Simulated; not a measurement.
Runs of the program on MnPt. The structure is tetragonal, space group P4/mmm (No. 123). The conventional cell has a = 2.830 Å, b = 2.830 Å, c = 3.660 Å, α = 90.00°, β = 90.00°, γ = 90.00°. Pt (site symmetry 4/mmm) has 8 Mn at 2.71 Å and 4 Pt at 2.83 Å as nearest neighbours. Around Mn (site symmetry 4/mmm) lie 8 Pt at 2.71 Å and 4 Mn at 2.83 Å.

```tsv
spin	fixed moment (μB)	k mesh	gap on the mesh (eV)	pressure (GPa)	moment (μB)
collinear, ferromagnetic start	-	9 × 9 × 7	none	4.4	4.16
collinear, program default start	0.0	8 × 8 × 6	-	-20.5	0.00
collinear, ferromagnetic start	2.0	8 × 8 × 6	-	-14.1	2.00
collinear, ferromagnetic start	6.0	8 × 8 × 6	-	(b)	6.00
collinear, ferromagnetic start	3.0	8 × 8 × 6	-	-6.8	3.00
collinear, ferromagnetic start	8.0	8 × 8 × 6	-	72.4	8.00
collinear, ferromagnetic start	5.0	8 × 8 × 6	-	(c)	5.00
off	-	9 × 9 × 7	none	(a)	-
collinear, random start	-	9 × 9 × 7	none	4.4	4.16
collinear, ferromagnetic start	1.0	8 × 8 × 6	-	-17.0	1.00
collinear, ferromagnetic start	4.0	8 × 8 × 6	-	2.3	4.00
```

Alike in all rows: task single point; level PBE; potentials or basis built-in PAW; cell as given; cutoff (eV) 420; smearing fermi-dirac 0.05 eV.

Q: Fill in the values left out.

A: (a) -20.4; (b) 27.3; (c) 13.2.

Caveats: the total moment is fixed, so each spin has its own Fermi level (some runs); the thresholds are loose for stress (some runs); the pressure on the cell as given is tens of GPa (some runs).

A k mesh can miss the band edges, and the runs leave out spin-orbit coupling on Pt.

A gap of «none» marks a metal or a gap under the smearing width.

Run times: 11 timed runs behind this (PBE single point; inputs of 2 atoms) took 1.5 to 5.2 s of wall time each (median 3.3 s), on 2 threads of Arm Neoverse V1 or Arm Neoverse V2. Launch command: `dft run input.yaml --threads 2 --pin off --max-ram 5632MiB --backend cpu --events-out ev --progress --plain --runs-dir out`. The hosts were shared with other jobs. The program was a development build.
